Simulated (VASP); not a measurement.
# Vacuum (Å) for one kind of calculation, face levels against surface energy, atoms not relaxed

VASP 6.6.1, surface energy with PBE. Wanted: surface energy, atoms not relaxed within 0.02 J/m²; face levels within 0.04 eV.

How a row was found: one setting at a time is tightened, the rest of the input stays as it is, and the loosest value from which all tighter runs agree with the tightest within half of the tolerance is taken.

| Material | Surface energy, atoms not relaxed: vacuum (Å) | Face levels: vacuum (Å) |
|---|---|---|
| MgO (slab) | ≤ 5 | 12 |
| BN (slab) | ≤ 5 | 7 |
| Se (slab) | ≤ 5 | 7 |
| HfO₂ (slab) | 7 | 12 |
| KCl (slab) | ≤ 7 | 12 |
| CaSe (slab) | ≤ 7 | 9 |
| FeO (slab) | 7 | 12 |
| SrO (slab) | 7 | 9 |
| Rb (slab) | 9 | > 15 |

A ≤ means that even the loosest run tried was enough; a > means that the value before the tightest run was still off, so the need isn't settled.

In 9 of the 9 materials the face levels asks for a tighter value than the surface energy, atoms not relaxed.

Run times: 9 timed runs behind this (PBE relaxation; inputs of 3 to 22 atoms) needed 13 min to 1.9 h of wall time each (median 24 min), on 4 to 8 MPI ranks of various AMD EPYC and Intel Xeon processors. The hosts were shared with other jobs, which can slow a run.
